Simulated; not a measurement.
The system is CaF2.

```xyz
6
Lattice="3.5325 0.0000 0.0000 0.0000 4.1674 0.0000 0.0000 0.0000 5.9778" Properties=species:S:1:pos:R:3 pbc="T T T"
Ca    0.0000    3.5633    1.2070
Ca    0.0000    0.6041    4.1959
F     1.7663    3.7939    2.8698
F     0.0000    1.5287    2.0982
F     0.0000    2.6387    5.0871
F     1.7663    0.3735    5.8587
```

The cell comes from a database or a generator and needn't be the stable form of this composition.

Base run:

| Property | Result |
| --- | --- |
| Program | unnamed code |
| Functional | HSE06 |
| Potentials or basis | built-in PAW |
| Cutoff | 420 eV |
| Density cutoff | 1680 eV |
| k mesh | 6 × 4 × 4 |
| Occupations | fixed |
| Spin | no spin polarisation |

Its results: band gap on the k mesh 8.42 eV, indirect (least direct gap 8.79 eV); largest force 0.088 eV/Å.

Question: The run is repeated on the same cell with these changes: functional from HSE06 to PBE0; level from hse06 to pbe0. What comes out?

Answer: Band gap on the k mesh 9.20 eV, indirect (least direct gap 9.57 eV); largest force 0.093 eV/Å.

Caveats: the PAW data sets come from PBE, with cores solved anew for the run's functional, which leaves a small shift of forces and pressure.

Not every run made on this cell is shown here.

Wall times with 6 atoms in the input: PBE0 band structure, 36 s; HSE06 band structure, 44 s. They ran on one NVIDIA H100 GPU, with 2 threads of AMD EPYC 7R13 (Zen 3). This isn't a like-for-like benchmark. The hosts were shared, and the program was a development build.
